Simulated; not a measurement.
**ZrS2: input, output and frames of a trajectory**

Method: DFT PBEsol, scalar-relativistic, plane waves, PAW. Settings: plane waves to 420 eV, k-mesh 2×2×2 (shifted by 0.5, 0.5, 0.5 steps), Fermi–Dirac smearing 0.039 eV. The mesh is coarse. No spin polarisation.

18 atoms, starting at 1.01 times the perfect crystal's volume (space group P-3m1, the cell as given, not relaxed at this level); Langevin thermostat at 450 K (friction 0.005 fs⁻¹), fixed cell; 41 steps of 3 fs. The run is short and not equilibrated.

The calculation finished and met its thresholds.

Command:
```bash
dft run input.yaml --threads 4 --pin off --max-ram 5120MiB --backend cpu --events-out ev --progress --plain --runs-dir out
```

Input:
```yaml
crystal:
  lattice:
    - [-3.6420589266, 0.0, 5.8694353587]
    - [3.6420589266, 6.3082311051, 0.0]
    - [-5.4630883899, 3.1541155525, -5.8694353587]
  atoms:
    - { symbol: Zr, position: [0.6666666667, 0.1666666667, 0.6666666667] }
    - { symbol: Zr, position: [0.0, 0.0, 0.0] }
    - { symbol: Zr, position: [0.3333333333, 0.3333333333, 0.3333333333] }
    - { symbol: Zr, position: [0.6666666667, 0.6666666667, 0.6666666667] }
    - { symbol: Zr, position: [0.0, 0.5, 0.0] }
    - { symbol: Zr, position: [0.3333333333, 0.8333333333, 0.3333333333] }
    - { symbol: S, position: [0.9439111111, 0.4859777778, 0.6947111111] }
    - { symbol: S, position: [0.2772444444, 0.3193111111, 0.0280444444] }
    - { symbol: S, position: [0.6105777778, 0.6526444444, 0.3613777778] }
    - { symbol: S, position: [0.9439111111, 0.9859777778, 0.6947111111] }
    - { symbol: S, position: [0.2772444444, 0.8193111111, 0.0280444444] }
    - { symbol: S, position: [0.6105777778, 0.1526444444, 0.3613777778] }
    - { symbol: S, position: [0.0560888889, 0.5140222222, 0.3052888889] }
    - { symbol: S, position: [0.3894222222, 0.3473555556, 0.6386222222] }
    - { symbol: S, position: [0.7227555556, 0.6806888889, 0.9719555556] }
    - { symbol: S, position: [0.0560888889, 0.0140222222, 0.3052888889] }
    - { symbol: S, position: [0.3894222222, 0.8473555556, 0.6386222222] }
    - { symbol: S, position: [0.7227555556, 0.1806888889, 0.9719555556] }
basis:
  ecutwfc: 420
kpoints:
  mp_grid: { grid: [2, 2, 2], shift: [0.5, 0.5, 0.5] }
hamiltonian:
  xc: pbesol
scf:
  occupations: { method: fermi_dirac, width: 0.0388 }
  lower_state_search: "off"
  convergence: { dr2_threshold: 1.0e-07 }
output:
  forces: true
  stress: true
md:
  timestep: 3.0
  n_steps: 41
  ensemble: nvt_langevin
  temperature: 450.0
  initial_velocities: maxwell_boltzmann
  seed: 81622
  friction: 0.005
```

Output (its end):
```
...
  k-point 2: bands = ["-41.7287", "-41.7142", "-41.6387", "-41.6304", "-41.5999", "-41.5541", "-19.9183", "-19.8970", "-19.8758", "-19.8400", "-19.8082", "-19.7932", "-19.7745", "-19.7445", "-19.7266", "-19.7197", "-19.7014", "-19.6942", "-19.6845", "-19.6673", "-19.6545", "-19.6462", "-19.6232", "-19.6133", "-5.3509", "-5.0318", "-4.7669", "-4.7084", "-4.6005", "-4.4887", "-4.3997", "-4.3092", "-4.2344", "-4.1455", "-4.0856", "-4.0329", "2.7161", "2.8094", "2.9972", "3.0833", "3.2076", "3.3790", "3.5587", "3.6170", "3.6801", "3.7292", "3.9769", "4.0830", "4.1523", "4.3456", "4.4231", "4.5437", "4.6014", "4.6513", "4.8062", "4.8601", "4.9833", "5.0343", "5.0550", "5.3455", "5.4393", "5.4879", "5.5931", "5.7703", "5.8933", "5.9486", "6.0264", "6.1662", "6.2662", "6.3131", "6.4632", "7.0039", "8.2229", "8.3827", "8.5569", "8.8444", "9.0120", "9.1555", "9.2351", "9.3209", "9.8809", "9.9992", "10.1911", "10.2814", "10.3243", "10.3591", "10.5337", "10.5976", "10.6286", "10.7830"]
  k-point 3: bands = ["-41.7288", "-41.7140", "-41.6387", "-41.6304", "-41.5999", "-41.5542", "-19.9129", "-19.8971", "-19.8652", "-19.8304", "-19.8146", "-19.8088", "-19.7863", "-19.7564", "-19.7237", "-19.7181", "-19.6970", "-19.6896", "-19.6801", "-19.6692", "-19.6560", "-19.6471", "-19.6288", "-19.6008", "-5.4718", "-4.8403", "-4.7478", "-4.7026", "-4.5841", "-4.4749", "-4.3893", "-4.2942", "-4.2494", "-4.1879", "-4.1637", "-4.0597", "2.7462", "2.9928", "3.0347", "3.0481", "3.1991", "3.3877", "3.5464", "3.5952", "3.6404", "3.7552", "3.7927", "4.1172", "4.2758", "4.3696", "4.4185", "4.5015", "4.6107", "4.6456", "4.7121", "4.8335", "4.9209", "4.9584", "5.0138", "5.1342", "5.4286", "5.5115", "5.6005", "5.7318", "5.8321", "6.1185", "6.1679", "6.2215", "6.3992", "6.4459", "6.5861", "6.7177", "8.2545", "8.5996", "8.6628", "8.7720", "8.8931", "8.9992", "9.1758", "9.7174", "9.7519", "9.8167", "9.8696", "10.2986", "10.3170", "10.4447", "10.5902", "10.6373", "10.7061", "10.7555"]
--- MD trajectory: 41 steps, t = 0.0 → 123.0 fs ---
  final state: T = 303.3 K   F+E_penalty+E_count = -35418.52606199 eV   E_kin = 0.705688 eV
```

Frames along the run (Å, eV/Å; dE is the potential energy from the first frame):

```xyz
18
Lattice="-3.642 0.000 5.869 3.642 6.308 0.000 -5.463 3.154 -5.869" Properties=species:S:1:pos:R:3:forces:R:3 pbc="T T T" time_fs=0.00 dE_eV=0.0000 T_K=425
Zr   -5.463    3.154    0.000    0.000    0.000    0.000
Zr    0.000    0.000    0.000    0.000    0.000    0.000
Zr   -1.821    3.154    0.000    0.000    0.000    0.000
Zr   -3.642    6.308    0.000    0.000    0.000    0.000
Zr    1.821    3.154    0.000    0.000    0.000    0.000
Zr    0.000    6.308    0.000    0.000    0.000    0.000
S    -5.463    5.257    1.463    0.013   -0.012   -0.169
S     0.000    2.103    1.463    0.014   -0.012   -0.169
S    -1.821    5.257    1.463    0.014   -0.012   -0.169
S    -3.642    8.411    1.463    0.013   -0.012   -0.169
S     1.821    5.257    1.463    0.013   -0.012   -0.169
S    -3.642    2.103    1.463    0.013   -0.012   -0.169
S     0.000    4.205   -1.463   -0.013    0.012    0.169
S    -3.642    4.205   -1.463   -0.014    0.012    0.169
S    -5.463    7.360   -1.463   -0.014    0.012    0.169
S    -1.821    1.051   -1.463   -0.013    0.012    0.169
S    -1.821    7.360   -1.463   -0.013    0.012    0.169
S    -7.284    4.205   -1.463   -0.013    0.012    0.169
18
Lattice="-3.642 0.000 5.869 3.642 6.308 0.000 -5.463 3.154 -5.869" Properties=species:S:1:pos:R:3:forces:R:3 pbc="T T T" time_fs=12.00 dE_eV=0.2161 T_K=368
Zr   -5.473    3.184   -0.037    0.014   -0.416    0.174
Zr    0.029   -0.012   -0.008    0.124   -0.051    0.156
Zr   -1.833    3.134   -0.001    0.248    0.470    0.433
Zr   -3.647    6.300    0.005    0.113    0.157   -0.065
Zr    1.808    3.166    0.009    0.085    0.059   -0.322
Zr   -0.015    6.341    0.042   -0.250   -0.137   -0.421
S    -5.498    5.223    1.440    0.173    0.264    0.010
S     0.071    2.062    1.419   -0.259    0.223    0.286
S    -1.830    5.263    1.437    0.041   -0.003    0.157
S    -3.609    8.379    1.455   -0.213    0.149   -0.032
S     1.764    5.292    1.465    0.463   -0.309   -0.211
S    -3.685    2.112    1.457    0.284    0.000    0.056
S     0.010    4.188   -1.466   -0.022    0.183    0.304
S    -3.622    4.174   -1.431   -0.001    0.255   -0.220
S    -5.440    7.400   -1.437   -0.194   -0.317   -0.097
S    -1.795    1.125   -1.366   -0.177   -0.725   -0.691
S    -1.857    7.392   -1.473    0.196   -0.404    0.188
S    -7.214    4.120   -1.520   -0.628    0.602    0.294
18
Lattice="-3.642 0.000 5.869 3.642 6.308 0.000 -5.463 3.154 -5.869" Properties=species:S:1:pos:R:3:forces:R:3 pbc="T T T" time_fs=24.00 dE_eV=0.6560 T_K=153
Zr   -5.482    3.199   -0.066   -0.040   -0.539    0.352
Zr    0.051   -0.019   -0.018    0.113   -0.092    0.152
Zr   -1.849    3.115    0.004    0.449    1.010    0.852
Zr   -3.647    6.283    0.016    0.095    0.252   -0.137
Zr    1.797    3.179    0.018    0.230    0.240   -0.515
Zr   -0.030    6.373    0.083   -0.318   -0.325   -0.750
S    -5.517    5.207    1.439    0.221    0.361   -0.007
S     0.116    2.026    1.379   -0.444    0.437    0.739
S    -1.829    5.261    1.431   -0.002    0.012    0.364
S    -3.594    8.347    1.431   -0.326    0.386    0.213
S     1.728    5.319    1.477    0.782   -0.523   -0.296
S    -3.726    2.121    1.456    0.475    0.078    0.283
S     0.001    4.186   -1.451    0.049    0.238    0.306
S    -3.617    4.152   -1.408    0.048    0.423   -0.512
S    -5.416    7.430   -1.420   -0.363   -0.673   -0.308
S    -1.780    1.181   -1.323   -0.284   -1.491   -1.225
S    -1.872    7.409   -1.462    0.289   -0.707    0.054
S    -7.177    4.061   -1.583   -0.974    0.913    0.436
18
Lattice="-3.642 0.000 5.869 3.642 6.308 0.000 -5.463 3.154 -5.869" Properties=species:S:1:pos:R:3:forces:R:3 pbc="T T T" time_fs=36.00 dE_eV=0.7180 T_K=126
Zr   -5.495    3.203   -0.101   -0.052   -0.421    0.444
Zr    0.066   -0.028   -0.022    0.036   -0.039    0.073
Zr   -1.850    3.116    0.014    0.432    0.612    0.642
Zr   -3.643    6.265    0.019   -0.150    0.362   -0.194
Zr    1.789    3.197    0.029    0.383    0.242   -0.553
Zr   -0.054    6.391    0.100   -0.058   -0.256   -0.730
S    -5.521    5.222    1.453    0.210    0.140   -0.250
S     0.132    2.015    1.375   -0.531    0.477    0.764
S    -1.844    5.258    1.429    0.119   -0.023    0.530
S    -3.584    8.326    1.405   -0.281    0.595    0.392
S     1.732    5.314    1.467    0.740   -0.466   -0.238
S    -3.748    2.153    1.476    0.528   -0.079    0.056
S    -0.011    4.195   -1.421    0.050    0.232    0.154
S    -3.614    4.168   -1.408    0.078    0.233   -0.574
S    -5.396    7.438   -1.422   -0.494   -0.852   -0.364
S    -1.760    1.160   -1.336   -0.480   -1.105   -0.867
S    -1.861    7.386   -1.464    0.315   -0.593    0.035
S    -7.190    4.031   -1.636   -0.844    0.939    0.680
18
Lattice="-3.642 0.000 5.869 3.642 6.308 0.000 -5.463 3.154 -5.869" Properties=species:S:1:pos:R:3:forces:R:3 pbc="T T T" time_fs=48.00 dE_eV=0.5412 T_K=249
Zr   -5.509    3.202   -0.128   -0.007   -0.295    0.457
Zr    0.082   -0.039   -0.014   -0.164    0.132   -0.105
Zr   -1.846    3.119    0.038    0.428   -0.196    0.140
Zr   -3.637    6.252    0.012   -0.407    0.542   -0.065
Zr    1.792    3.221    0.026    0.315   -0.029   -0.457
Zr   -0.073    6.389    0.105    0.354   -0.091   -0.572
S    -5.520    5.238    1.448    0.176   -0.043   -0.347
S     0.124    2.011    1.409   -0.458    0.501    0.346
S    -1.860    5.257    1.437    0.228   -0.090    0.615
S    -3.584    8.342    1.405   -0.112    0.435    0.306
S     1.778    5.290    1.445    0.403   -0.276   -0.058
S    -3.753    2.193    1.487    0.486   -0.352   -0.169
S    -0.035    4.216   -1.391    0.097    0.115    0.009
S    -3.603    4.191   -1.409    0.036   -0.041   -0.587
S    -5.388    7.414   -1.438   -0.528   -0.742   -0.245
S    -1.753    1.079   -1.388   -0.599   -0.146   -0.006
S    -1.845    7.344   -1.460    0.280   -0.280   -0.005
S    -7.230    4.024   -1.653   -0.528    0.855    0.744
18
Lattice="-3.642 0.000 5.869 3.642 6.308 0.000 -5.463 3.154 -5.869" Properties=species:S:1:pos:R:3:forces:R:3 pbc="T T T" time_fs=60.00 dE_eV=0.4652 T_K=304
Zr   -5.540    3.198   -0.148    0.409   -0.209    0.316
Zr    0.102   -0.037   -0.004   -0.579    0.256   -0.425
Zr   -1.837    3.119    0.056    0.301   -0.615   -0.119
Zr   -3.627    6.251    0.007   -0.591    0.498   -0.046
Zr    1.799    3.246    0.017    0.192   -0.385   -0.440
Zr   -0.092    6.371    0.107    0.772    0.127   -0.396
S    -5.506    5.239    1.405    0.072   -0.154   -0.107
S     0.108    2.031    1.476   -0.401    0.268   -0.340
S    -1.869    5.269    1.470    0.209   -0.234    0.470
S    -3.586    8.374    1.426    0.009    0.225    0.034
S     1.845    5.252    1.416    0.031    0.085    0.277
S    -3.735    2.209    1.483    0.279   -0.449   -0.291
S    -0.061    4.248   -1.358    0.161   -0.127   -0.210
S    -3.582    4.217   -1.419   -0.118   -0.323   -0.423
S    -5.420    7.352   -1.469   -0.276   -0.226    0.114
S    -1.779    0.984   -1.467   -0.389    0.501    0.859
S    -1.829    7.289   -1.463    0.179    0.153   -0.015
S    -7.274    4.056   -1.654   -0.260    0.609    0.743
18
Lattice="-3.642 0.000 5.869 3.642 6.308 0.000 -5.463 3.154 -5.869" Properties=species:S:1:pos:R:3:forces:R:3 pbc="T T T" time_fs=75.00 dE_eV=0.6317 T_K=231
Zr   -5.571    3.187   -0.168    0.980   -0.022    0.221
Zr    0.122   -0.014    0.000   -1.231    0.125   -0.436
Zr   -1.831    3.112    0.073    0.108   -0.588   -0.325
Zr   -3.614    6.263   -0.003   -0.812    0.101   -0.053
Zr    1.801    3.262   -0.006    0.130   -0.504   -0.352
Zr   -0.114    6.351    0.097    1.249    0.301   -0.064
S    -5.515    5.234    1.350    0.216   -0.229    0.146
S     0.086    2.077    1.523   -0.391   -0.063   -0.771
S    -1.858    5.281    1.508   -0.109   -0.299    0.183
S    -3.576    8.434    1.454   -0.009   -0.152   -0.317
S     1.900    5.222    1.396   -0.209    0.426    0.526
S    -3.702    2.207    1.472   -0.053   -0.382   -0.297
S    -0.073    4.292   -1.328    0.077   -0.520   -0.539
S    -3.573    4.216   -1.470   -0.196   -0.278    0.118
S    -5.470    7.290   -1.514    0.204    0.291    0.439
S    -1.841    0.906   -1.519    0.034    0.857    1.286
S    -1.824    7.229   -1.474   -0.008    0.610   -0.076
S    -7.330    4.136   -1.601    0.023    0.325    0.311
18
Lattice="-3.642 0.000 5.869 3.642 6.308 0.000 -5.463 3.154 -5.869" Properties=species:S:1:pos:R:3:forces:R:3 pbc="T T T" time_fs=87.00 dE_eV=0.7510 T_K=216
Zr   -5.573    3.180   -0.188    1.047    0.123    0.187
Zr    0.118    0.008   -0.007   -1.660   -0.158   -0.105
Zr   -1.827    3.098    0.092    0.024   -0.277   -0.550
Zr   -3.620    6.278   -0.013   -0.727   -0.221    0.049
Zr    1.808    3.251   -0.034   -0.001   -0.100    0.108
Zr   -0.116    6.341    0.089    1.312    0.136    0.294
S    -5.516    5.240    1.327    0.264   -0.400    0.207
S     0.053    2.110    1.517   -0.243   -0.263   -0.667
S    -1.867    5.268    1.540   -0.223   -0.170   -0.193
S    -3.586    8.473    1.463    0.084   -0.321   -0.548
S     1.924    5.229    1.415   -0.345    0.225    0.295
S    -3.663    2.193    1.469   -0.518   -0.313   -0.234
S    -0.067    4.291   -1.315   -0.092   -0.571   -0.684
S    -3.581    4.215   -1.513   -0.244   -0.243    0.490
S    -5.507    7.266   -1.527    0.526    0.542    0.376
S    -1.909    0.873   -1.511    0.374    0.982    1.139
S    -1.825    7.185   -1.489   -0.116    0.929   -0.061
S    -7.399    4.203   -1.555    0.538    0.099   -0.101
18
Lattice="-3.642 0.000 5.869 3.642 6.308 0.000 -5.463 3.154 -5.869" Properties=species:S:1:pos:R:3:forces:R:3 pbc="T T T" time_fs=99.00 dE_eV=0.7062 T_K=269
Zr   -5.553    3.170   -0.201    0.860    0.244    0.159
Zr    0.080    0.021   -0.022   -1.459   -0.446    0.257
Zr   -1.824    3.082    0.109   -0.188    0.187   -0.792
Zr   -3.630    6.292   -0.012   -0.520   -0.421    0.135
Zr    1.815    3.241   -0.063   -0.057    0.136    0.789
Zr   -0.102    6.333    0.084    0.837   -0.172    0.550
S    -5.494    5.223    1.343    0.037   -0.333    0.004
S     0.000    2.116    1.478    0.165   -0.351   -0.211
S    -1.898    5.243    1.552   -0.071   -0.023   -0.394
S    -3.575    8.486    1.442   -0.091   -0.341   -0.577
S     1.936    5.261    1.462   -0.481   -0.151   -0.111
S    -3.636    2.170    1.473   -0.869   -0.312   -0.152
S    -0.058    4.257   -1.332   -0.202   -0.305   -0.516
S    -3.604    4.206   -1.533   -0.192   -0.196    0.595
S    -5.525    7.254   -1.516    0.645    0.758    0.145
S    -1.971    0.878   -1.447    0.749    0.954    0.447
S    -1.841    7.163   -1.514    0.005    0.965    0.159
S    -7.442    4.268   -1.506    0.832   -0.193   -0.489
18
Lattice="-3.642 0.000 5.869 3.642 6.308 0.000 -5.463 3.154 -5.869" Properties=species:S:1:pos:R:3:forces:R:3 pbc="T T T" time_fs=111.00 dE_eV=0.6549 T_K=284
Zr   -5.524    3.161   -0.208    0.542    0.236    0.158
Zr    0.025    0.038   -0.038   -0.792   -0.674    0.450
Zr   -1.819    3.075    0.105   -0.562    0.627   -0.799
Zr   -3.646    6.295   -0.013   -0.286   -0.380    0.173
Zr    1.828    3.233   -0.083   -0.149    0.222    1.211
Zr   -0.079    6.326    0.076    0.190   -0.442    0.816
S    -5.471    5.197    1.365   -0.173   -0.086   -0.170
S    -0.042    2.106    1.427    0.558   -0.328    0.362
S    -1.949    5.223    1.545    0.230    0.105   -0.454
S    -3.556    8.502    1.402   -0.422   -0.417   -0.431
S     1.931    5.274    1.523   -0.492   -0.239   -0.598
S    -3.633    2.152    1.471   -0.928   -0.297   -0.118
S    -0.065    4.226   -1.358   -0.108    0.006   -0.296
S    -3.639    4.192   -1.544    0.016   -0.032    0.499
S    -5.533    7.267   -1.507    0.612    0.835   -0.025
S    -1.995    0.932   -1.379    0.895    0.692   -0.356
S    -1.853    7.181   -1.522    0.143    0.744    0.278
S    -7.444    4.319   -1.472    0.726   -0.573   -0.699
18
Lattice="-3.642 0.000 5.869 3.642 6.308 0.000 -5.463 3.154 -5.869" Properties=species:S:1:pos:R:3:forces:R:3 pbc="T T T" time_fs=123.00 dE_eV=0.5796 T_K=303
Zr   -5.474    3.163   -0.214   -0.167   -0.095    0.366
Zr   -0.026    0.052   -0.036    0.155   -0.759    0.340
Zr   -1.826    3.075    0.081   -0.725    0.869   -0.321
Zr   -3.662    6.287   -0.021   -0.030   -0.018    0.204
Zr    1.846    3.232   -0.088   -0.176    0.025    1.160
Zr   -0.052    6.305    0.074   -0.319   -0.323    0.724
S    -5.451    5.157    1.395   -0.291    0.315   -0.346
S    -0.063    2.085    1.385    0.697   -0.052    0.789
S    -1.991    5.219    1.523    0.555    0.108   -0.374
S    -3.547    8.507    1.345   -0.666   -0.520   -0.120
S     1.906    5.269    1.545   -0.436   -0.177   -0.760
S    -3.666    2.130    1.482   -0.562   -0.236   -0.302
S    -0.074    4.203   -1.384    0.051    0.205   -0.092
S    -3.668    4.158   -1.521    0.480    0.314   -0.036
S    -5.509    7.295   -1.500    0.309    0.686   -0.074
S    -1.968    1.006   -1.340    0.483    0.154   -0.869
S    -1.848    7.227   -1.528    0.213    0.308    0.385
S    -7.414    4.349   -1.457    0.427   -0.803   -0.676
```

Wall-clock times with 18 atoms in the input: PBEsol single point, 2.5 s; PBEsol dynamics run, 80 s. They ran on 4 threads (processor not recorded). The times give a sense of scale, and aren't a controlled comparison. The program was a development build.
